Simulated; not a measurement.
PHPbO₄: ¹⁷O NMR of the central transition

Cell: a Materials Project structure (computed, not necessarily an observed phase), atoms as given.

Space group Pc (No. 7); a = 4.7895, b = 6.6349, c = 5.8530 Å, β = 96.73°.

```
site  Wyckoff  site symmetry       x       y       z
   H       2a              1  0.5033  0.4883  0.0016
   P       2a              1  0.4945  0.7894  0.7501
  Pb       2a              1  0.9989  0.2016  0.7462
  O7       2a              1  0.3713  0.6501  0.9277
  O8       2a              1  0.6188  0.6538  0.5631
 O11       2a              1  0.2583  0.9217  0.6250
 O12       2a              1  0.7387  0.9166  0.8715
```

One atom of each set is listed.

Method: Kohn–Sham DFT, r2SCAN, plane waves and PAW, scalar-relativistic, 500 eV cutoff, Γ-centred 5×3×4 k-points, Fermi–Dirac smearing 0.02 eV.

¹⁷O has I = 5/2 and Q = -25.58 mb (Pyykkö 2018); at 16.4 T its Larmor frequency is ν₀ = 94.7 MHz. Only the quadrupole interaction is simulated: positions count from each site's isotropic chemical shift, and J coupling is left out, as are shift anisotropy and dipolar coupling, which fast spinning averages.

(1) Simulate the second-order pattern (fast magic-angle spinning, Gaussian broadening 0.4 kHz) of site O8 (1 H at 1.13 Å, 1 P at 1.59 Å, angle 119°; also 1 Pb at 2.91 Å).

Answers

(1) The calculation gives C_Q = -6.29 MHz and η = 0.64, so ν_Q = 0.944 MHz and the centre of gravity lies at -30.1 ppm (-2.85 kHz).

(offset (kHz), height): (-7.054, 0), (-6.817, 2), (-6.581, 7), (-6.344, 9), (-6.107, 10), (-5.870, 12), (-5.633, 19), (-5.396, 25), (-5.159, 28), (-4.923, 30), (-4.686, 32), (-4.449, 34), (-4.212, 38), (-3.975, 48), (-3.738, 77), (-3.501, 100), (-3.265, 89), (-3.028, 80), (-2.791, 82), (-2.554, 92), (-2.317, 90), (-2.080, 74), (-1.843, 62), (-1.607, 55), (-1.370, 51), (-1.133, 47), (-0.896, 44), (-0.659, 41), (-0.422, 37), (-0.185, 24), (0.052, 7), (0.288, 0)

The largest force is 0.6 eV/Å, so the atoms aren't at the calculated equilibrium and relaxing them would move these values.

Run time: the run behind this (14 atoms in its input) took 93 s on one thread of Intel Xeon Platinum 8375C (Ice Lake). Command: `dft run input.yaml --threads 1 --pin off --max-ram 2560MiB --backend cpu --events-out ev --progress --plain --runs-dir out`. The host was shared, so the time is rough. The program was a development build.
